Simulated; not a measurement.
Input and command of a calculation (plane waves; scalar-relativistic PAW potentials unless the input names others):

```yaml
crystal:
  lattice:
    - [0.0, 3.071578173, 3.071578173]
    - [3.071578173, 0.0, 3.071578173]
    - [3.071578173, 3.071578173, 0.0]
  atoms:
    - { symbol: HGx, position: [0.0, 0.0, 0.0] }
    - { symbol: Te, position: [0.5, 0.5, 0.5] }
basis:
  ecutwfc: 420
kpoints:
  mp_grid: { grid: [12, 12, 12] }
hamiltonian:
  xc: pbe
scf:
  occupations: { method: gaussian, width: 0.1 }
  max_iter: 80
output:
  forces: true
  eigenvalues: true
  stress: true
```

```bash
dft run input.yaml --threads 2 --pin off --max-ram 5120MiB --backend cpu --events-out ev --progress --plain --runs-dir out
```

Q: What is wrong with this input?

A: The program refuses it, because of an unknown element (crystal.atoms[0].symbol: "Hg" → "HGx"). With the sound run's settings it is accepted.

Abridged log:
```
Error: YAML parse error: error: line 7 column 17: `HGx` is not an element symbol (H … Og, case-exact)
 --> <input>:7:17
  |
5 |     - [3.071578173, 3.071578173, 0.0]
6 |   atoms:
7 |     - { symbol: HGx, position: [0.0, 0.0, 0.0] }
  |                 ^ `HGx` is not an element symbol (H … Og, case-exact)
8 |     - { symbol: Te, position: [0.5, 0.5, 0.5] }
9 | basis:
  |
```